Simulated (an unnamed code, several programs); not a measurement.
InO2H (started from an entry of an open crystallographic database) with hydrogen sites as listed, relaxed with PBE in the unnamed code (plane waves, PAW): it is orthorhombic, Pmn2_1 (No. 31); conventional cell a = 3.336 Å, b = 4.651 Å, c = 5.373 Å, 10.42 Å³ an atom. In is surrounded by 6 O at 2.16–2.30 Å; H is surrounded by 2 O at 1.03–1.56 Å; O is surrounded by 1 H at 1.03 Å and 3 In at 2.27–2.30 Å; O is surrounded by 1 H at 1.56 Å and 3 In at 2.16–2.17 Å. The cell was then scaled with its shape and fractional coordinates held, which makes it stiffer than a relaxed compression. (Simulation; spin polarisation is off.)

```tsv
V (Å³/atom)	E (meV/atom)
9.795	19.60
10.107	4.63
10.420	0.00
11.045	15.69
```

Task: Pass a cubic E = c₀ + c₁u + c₂u² + c₃u³, with u = V − 10.342 Å³, through these points.

Result: c₀ = 0.27, c₁ = -7.026, c₂ = 47.150, c₃ = -8.4545 (meV and Å³).

Task: Where is the minimum, and what bulk modulus follows?

Result: dE/du = 0 at u = +0.076, so V₀ = 10.42 Å³. B = V₀ d²E/dV² = 10.42 × (2c₂ + 6c₃u) = 10.42 × 90.440 = 942 meV/Å³, and 1 meV/Å³ is 0.16022 GPa: 151 GPa. A third-order Birch-Murnaghan fit to all five points gives 10.42 Å³ and 149 GPa.

Task: Predict the energy and the pressure at the withheld volume, 10.732 Å³.

Result: With u = +0.390: E ≈ 4.20 meV and P = −dE/dV ≈ -4.15 GPa. The run gives 4.11 meV and, from its stress, -4.13 GPa.

Time and hardware: 5 of the runs behind this (PBE single point; inputs of 8 atoms) took 3 to 3.5 s of wall time each (median 3.3 s), on 2 threads of Intel Xeon Platinum 8375C (Ice Lake). Launch command: `dft run input.yaml --threads 2 --pin off --max-ram 3686MiB --backend cpu --events-out ev --progress --plain --runs-dir out`. The hosts were shared, and the unnamed code was a development build.
